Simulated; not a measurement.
Na2CO3: Field gradients at the nuclei

The cell is a computed structure from the Materials Project (it need not be an observed phase), atoms as given.

```cif
data_Na2CO3
_symmetry_space_group_name_H-M 'P6_3/mmc'
_symmetry_Int_Tables_number 194
_cell_length_a 5.2106
_cell_length_b 5.2106
_cell_length_c 6.0727
_cell_angle_alpha 90.000
_cell_angle_beta 90.000
_cell_angle_gamma 120.000
loop_
_atom_site_label
_atom_site_type_symbol
_atom_site_symmetry_multiplicity
_atom_site_Wyckoff_symbol
_atom_site_fract_x
_atom_site_fract_y
_atom_site_fract_z
Na1 Na 2 c 0.3333 0.6667 0.2500
Na3 Na 2 a 0.0000 0.0000 0.5000
C C 2 d 0.6667 0.3333 0.2500
O O 6 h 0.8096 0.6193 0.2500
```

One atom of each set is listed.

Computed with an electronic-structure code: DFT, r2SCAN, plane waves and PAW, scalar-relativistic, 500 eV cutoff, Γ-centred 5×5×4 k-points, Fermi–Dirac smearing 0.02 eV.

Conventions: |V_zz| ≥ |V_yy| ≥ |V_xx|, η = (V_xx − V_yy)/V_zz, C_Q = eQV_zz/h.

²³Na: I = 3/2, Q = 104.0 mb; 17O: I = 5/2, Q = -25.58 mb. Nuclear quadrupole moments: year-2017 set (Pyykkö).

(1) What field gradients does the calculation give at each kind of site?

Results:

(1) 

| site | atoms | first shell | V_zz (10²¹ V/m²) | η | C_Q (MHz) |
| --- | --- | --- | --- | --- | --- |
| Na1 | 2 | 6 O at 2.61 Å | 2.04 | 0.00 | 5.13 |
| Na3 | 2 | 6 O at 2.29 Å | -0.40 | 0.00 | -1.01 |
| C | 2 | 3 O at 1.29 Å | 3.19 | 0.00 | – |
| O | 6 | 1 C at 1.29 Å, 2 Na at 2.29 Å; also 4 Na at 2.61–3.30 Å | -11.97 | 0.98 | 7.41 |

An axis of threefold or higher order runs through Na1, Na3 and C, so V_zz lies along it and η is zero.

C has no stable isotope with a ground-state quadrupole moment in the table, so no C_Q is given.

The largest force is 0.3 eV/Å, so the atoms aren't at the calculated equilibrium and relaxing them would move these values. Where η is near 1 the sign of V_zz means little.

Hardware: 1 thread of Intel Xeon 6975P-C (Granite Rapids) (x86_64; 16 cores open to the job, memory cap 2.5 GiB, no GPU), a shared host with a load of 0.5 a core. Wall time 10 s, CPU time 10 s, peak memory 0.78 GiB.
